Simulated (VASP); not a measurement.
# GaAs (Imm2) in VASP: a series of runs

Runs on GaAs. Level: r2SCAN. Tasks: single point.

Everything below comes from runs of VASP 6.6.1. Logs are shortened: lines on timing, memory, paths and dates and some standing lists are left out, and cuts for length are marked.

## Step 1: The structure

It takes space group Imm2 (No. 44, orthorhombic). Conventional cell: a = 4.956 Å, b = 5.263 Å, c = 2.970 Å, α = 90.00°, β = 90.00°, γ = 90.00°. As (site symmetry mm2) is surrounded by 4 Ga at 2.67 to 2.69 Å and 2 As at 2.97 Å. Ga (site symmetry mm2) has 4 As at 2.67 to 2.69 Å and 2 Ga at 2.97 Å as nearest neighbours.

Measurements of this composition are mostly on another form, of space group No. 216.

## Step 2: Single point, r2SCAN

File INCAR:

```
ADDGRID  = F            
ALGO     = Normal         # electronic algorithm
EDIFF    = 1E-6           # SCF threshold, eV
ENCUT    = 400            # plane-wave cutoff, eV
ISIF     = 2              # what is computed and relaxed
ISMEAR   = 0              # smearing method
LASPH    = T              # aspherical terms in the spheres
LCHARG   = F              # write CHGCAR
LMIXTAU  = T            
LREAL    = F              # projectors in reciprocal space
LWAVE    = F              # write WAVECAR
METAGGA  = R2SCAN         # meta-GGA
NBANDS   = 16             # bands
NELM     = 100            # most SCF steps
PREC     = Accurate       # precision mode
SIGMA    = 0.05           # smearing width, eV
```

File KPOINTS:

```
k-points
0
Gamma
  2 2 2
```

File POSCAR:

```
GaAs
1.0
   -2.4780500000      2.6317040000      1.4848330000
    2.4780500000     -2.6317040000      1.4848330000
    2.4780500000      2.6317040000     -1.4848330000
As Ga
1 1
Direct
    0.9524160000      0.9524160000      0.0000000000
    0.6020630000      0.1020630000      0.5000000000
```

Potentials or basis: VASP PAW PBE potentials, release 64 (As, Ga_d).

Started as:

```bash
cat potpaw_PBE.64/As/POTCAR potpaw_PBE.64/Ga_d/POTCAR > POTCAR
mpirun -np 1 vasp_std > vasp.out
```

OUTCAR:

```text
EDIFF = 1E-6
   ENCUT = 400
   ISIF = 2
   ISMEAR = 0
   LASPH = T
   LREAL = F
   METAGGA = R2SCAN
   NELM = 100
   PREC = Accurate

 Found      5 irreducible k-points:

 Following reciprocal coordinates:
            Coordinates               Weight
  0.000000  0.000000  0.000000      1.000000
  0.500000  0.000000  0.000000      2.000000
  0.000000  0.500000 -0.000000      2.000000
  0.500000  0.500000  0.000000      2.000000
  0.500000  0.500000  0.500000      1.000000
   k-points           NKPTS =      5   k-points in BZ     NKDIM =      5   number of bands    NBANDS=     16
   number of dos      NEDOS =    301   number of ions     NIONS =      2
   total plane-waves  NPLWV =  21952
   dimension x,y,z NGX =    28 NGY =   28 NGZ =   28
   dimension x,y,z NGXF=    56 NGYF=   56 NGZF=   56
   ions per type =               1   1
   NGX,Y,Z   is equivalent  to a cutoff of  11.91, 11.91, 11.91 a.u.
   NGXF,Y,Z  is equivalent  to a cutoff of  23.82, 23.82, 23.82 a.u.
 SYSTEM =  unknown system
   PREC   = accura    normal or accurate (medium, high low for compatibility)
   ISTART =      0    job   : 0-new  1-cont  2-samecut
   ICHARG =      2    charge: 1-file 2-atom 10-const
   ISPIN  =      1    spin polarized calculation?
   LNONCOLLINEAR =      F non collinear calculations
   LSORBIT =      F    spin-orbit coupling
   LASPH  =      T    aspherical Exc in radial PAW
   ENCUT  =  400.0 eV  29.40 Ry    5.42 a.u.   6.37  6.37  6.37*2*pi/ulx,y,z
   NELM   =    100;   NELMIN=  2; NELMDL= -5     # of ELM steps
   EDIFF  = 0.1E-05   stopping-criterion for ELM
   LREAL  =      F    real-space projection
   EDIFFG = 0.1E-04   stopping-criterion for IOM
   NSW    =      0    number of steps for IOM
   IBRION =     -1    ionic relax: 0-MD 1-quasi-New 2-CG
   NFREE  =      0    steps in history (QN), initial steepest desc. (CG)
   ISIF   =      2    stress and relaxation
   ISYM   =      2    0-nonsym 1-usesym 2-fastsym
   POTIM  = 0.5000    time-step for ionic-motion
   TEBEG  =    0.0;   TEEND  =   0.0 temperature during run
   PSTRESS=    0.0 pullay stress
   NELECT =      18.0000    total number of electrons
   NUPDOWN=      -1.0000    fix difference up-down
   EMIN   =  10.00;   EMAX   =-10.00  energy-range for DOS
   EFERMI =   0.00;   METHOD = LEGACY
   ISMEAR =     0;   SIGMA  =   0.05  broadening in eV -4-tet -1-fermi 0-gaus
   EFERMI_NEDOS =   21; number of points for ismear=-14 and -15
   IALGO  =     38    algorithm
   IMIX   =      4    mixing-type and parameters
     AMIX     =   0.40;   BMIX     =  1.00
     AMIX_MAG =   1.60;   BMIX_MAG =  1.00
  volume/ion in A,a.u.               =      19.37       130.69
  Fermi-wavevector in a.u.,A,eV,Ry     =   1.268053  2.396273 21.877605  1.607959
  Thomas-Fermi vector in A             =   2.401168
   LORBIT       =      0    0 simple, 1 ext, 2 COOP (PROOUT), +10 PAW based schemes
   METAGGA = R2SCAN    functional components
   LHFCALC =     F    Hartree Fock is set to
   AEXX    =    0.0000 exact exchange contribution
   IVDW    =     0    specifies the selected vdW correction
   LEPSILON=     F    determine dielectric tensor
   LRPA    =     F    only Hartree local field effects (RPA)
 non-spin polarized calculation
 Gauss-broadening in eV      SIGMA  =   0.05
  energy-cutoff  :      400.00
  volume of cell :       38.73
 maximum number of plane-waves:       720
 NGX is ok and might be reduce to    28
   NGX = 13   NGY = 13   NGZ = 13

 number of electron      18.0000001 magnetization

 Free energy of the ion-electron system (eV)
  ---------------------------------------------------
  ext. energy  EPLUGINS =         0.00000000
  ---------------------------------------------------
  free energy    TOTEN  =       -26.08457431 eV

  energy without entropy =      -26.07222407  energy(sigma->0) =      -26.07839919

 E-fermi :   4.8890     XC(G=0): -11.3950

 val. band max:        4.8708182530   @ k =   0.5000   0.0000   0.0000
 cond. band min:       4.9072648731   @ k =   0.5000   0.5000   0.0000
 fundamental gap:      0.0364466201
 Fermi energy:         4.8890415630

 k-point     1 :       0.0000    0.0000    0.0000
  band No.  band energies     occupation
      1      -9.6928      2.00000
      2      -9.6235      2.00000
      3      -9.6227      2.00000
      4      -9.5057      2.00000
      5      -9.4891      2.00000
      6      -8.5682      2.00000
[... 8 lines left out ...]
     15      16.4220      0.00000
     16      17.8760      0.00000

 k-point     2 :       0.5000    0.0000    0.0000
  band No.  band energies     occupation
      1      -9.6568      2.00000
      2      -9.6339      2.00000
      3      -9.5953      2.00000
      4      -9.5667      2.00000
      5      -9.4338      2.00000
      6      -4.8729      2.00000
[... 8 lines left out ...]
     15      17.5088      0.00000
     16      18.3735      0.00000

 k-point     3 :       0.0000    0.5000   -0.0000
  band No.  band energies     occupation
      1      -9.7019      2.00000
      2      -9.6119      2.00000
      3      -9.6079      2.00000
      4      -9.5573      2.00000
      5      -9.4325      2.00000
      6      -4.7097      2.00000
[... 8 lines left out ...]
     15      17.6742      0.00000
     16      18.5950      0.00000

 k-point     4 :       0.5000    0.5000    0.0000
  band No.  band energies     occupation
      1      -9.6677      2.00000
      2      -9.6491      2.00000
      3      -9.5999      2.00000
      4      -9.5113      2.00000
      5      -9.4790      2.00000
      6      -7.1196      2.00000
[... 8 lines left out ...]
     15      17.1881      0.00000
     16      19.8125      0.00000

 k-point     5 :       0.5000    0.5000    0.5000
  band No.  band energies     occupation
      1      -9.8569      2.00000
      2      -9.6594      2.00000
      3      -9.5608      2.00000
      4      -9.4942      2.00000
      5      -9.4757      2.00000
      6      -5.7961      2.00000
[... 8 lines left out ...]
     15      22.1859      0.00000
     16      22.2183      0.00000

------------------------ aborting loop because EDIFF is reached ----------------------------------------

  FORCE on cell =-STRESS in cart. coord.  units (eV):
  Direction    XX          YY          ZZ          XY          YZ          ZX
  --------------------------------------------------------------------------------------
  -------------------------------------------------------------------------------------
  Total        2.2700878      1.0914348     -1.9161323      0.0000000      0.0000000      0.0000000
  in kB       93.9006349     45.1464576    -79.2595071      0.0000000      0.0000000      0.0000000
  external PRESSURE =      19.9291951 kB  Pullay stress =       0.0000000 kB

 VOLUME and BASIS-vectors are now :
 -----------------------------------------------------------------------------
  energy-cutoff  :      400.00
  volume of cell :       38.73
      direct lattice vectors                 reciprocal lattice vectors
    -2.478050000  2.631704000  1.484833000     0.000000000  0.189990972  0.336738206
     2.478050000 -2.631704000  1.484833000     0.201771554  0.000000000  0.336738206
     2.478050000  2.631704000 -1.484833000     0.201771554  0.189990972  0.000000000

 POSITION                                       TOTAL-FORCE (eV/Angst)
 -----------------------------------------------------------------------------------
      0.00000      0.00000      2.82836        -0.000000      0.000000     -0.215023
      0.00000      2.63170      0.30309         0.000000     -0.000000      0.215023
 -----------------------------------------------------------------------------------
    total drift:                               -0.000030     -0.000010     -0.000644

  FREE ENERGIE OF THE ION-ELECTRON SYSTEM (eV)
  ---------------------------------------------------
  free  energy   TOTEN  =       -26.0845743117 eV

  energy  without entropy=      -26.0722240744  energy(sigma->0) =      -26.07839919
```

Wall time 15 s (1 thread of Intel Xeon 6975P-C (Granite Rapids), shared host); peak memory 0.16 GiB.

These settings aren't checked as converged: the numbers below hold their error.

What came out:

```
Free energy            : -26.0846 eV
Pressure               : 2.0 GPa
Largest force          : 0.215 eV/Å
Band gap on the k mesh : none (metal or under the smearing width)
```

Caveat: the k mesh is coarse (spacing up to 1.23 Å⁻¹), so the values aren't converged; the PAW data sets were made with another functional, which shifts forces and pressure a little.

## Step 3: Single point, r2SCAN

INCAR is that of step 2.

KPOINTS is that of step 2.

File POSCAR:

```
GaAs
1.0
   -2.4780500000      2.6317040000      1.4848330000
    2.4780500000     -2.6317040000      1.4848330000
    2.4780500000      2.6317040000     -1.4848330000
As Ga
1 1
Direct
    0.9352960000      0.9226170000     -0.0160280000
    0.5929210000      0.1123900000      0.5106690000
```

Potentials or basis: VASP PAW PBE potentials, release 64 (As, Ga_d).

Started as:

```bash
cat potpaw_PBE.64/As/POTCAR potpaw_PBE.64/Ga_d/POTCAR > POTCAR
mpirun -np 1 vasp_std > vasp.out
```

Wall time 18 s (1 thread of Intel Xeon 6975P-C (Granite Rapids), shared host); peak memory 0.16 GiB.

The run converged, but some of its settings lie outside the range that counts as converged, so its numbers aren't taken as properties of the crystal.

What came out:

```
Free energy            : -26.0573 eV
Pressure               : 3.4 GPa
Largest force          : 0.271 eV/Å
Band gap on the k mesh : none (metal or under the smearing width)
```

Caveat: the k mesh is coarse (spacing up to 1.23 Å⁻¹), so the values aren't converged; the PAW data sets were made with another functional, which shifts forces and pressure a little.

## Step 4: Single point, r2SCAN

Edit INCAR of step 3 so:

```diff
@@ -3,3 +3,3 @@
 EDIFF    = 1E-6           # SCF threshold, eV
-ENCUT    = 400            # plane-wave cutoff, eV
+ENCUT    = 500            # plane-wave cutoff, eV
 ISIF     = 2              # what is computed and relaxed
```

KPOINTS is that of step 3.

File POSCAR:

```
GaAs
1.0
   -2.4780500000      2.6317040000      1.4848330000
    2.4780500000     -2.6317040000      1.4848330000
    2.4780500000      2.6317040000     -1.4848330000
As Ga
1 1
Direct
    0.9524160000      0.9524160000      0.0000000000
    0.6020630000      0.1020630000      0.5000000000
```

Started as:

```bash
cat potpaw_PBE.64/As/POTCAR potpaw_PBE.64/Ga_d/POTCAR > POTCAR
mpirun -np 1 vasp_std > vasp.out
```

It took 14 s on 1 thread of Intel Xeon 6975P-C (Granite Rapids), shared host; peak memory 0.15 GiB.

The run converged, but some of its settings lie outside the range that counts as converged, so its numbers aren't taken as properties of the crystal.

What came out:

| Property | Result |
| --- | --- |
| Free energy | -26.0862 eV |
| Pressure | 2.2 GPa |
| Largest force | 0.216 eV/Å |
| Band gap on the k mesh | none (metal or under the smearing width) |

Caveat: the k mesh is coarse (spacing up to 1.23 Å⁻¹), so the values aren't converged; the PAW data sets were made with another functional, which shifts forces and pressure a little.
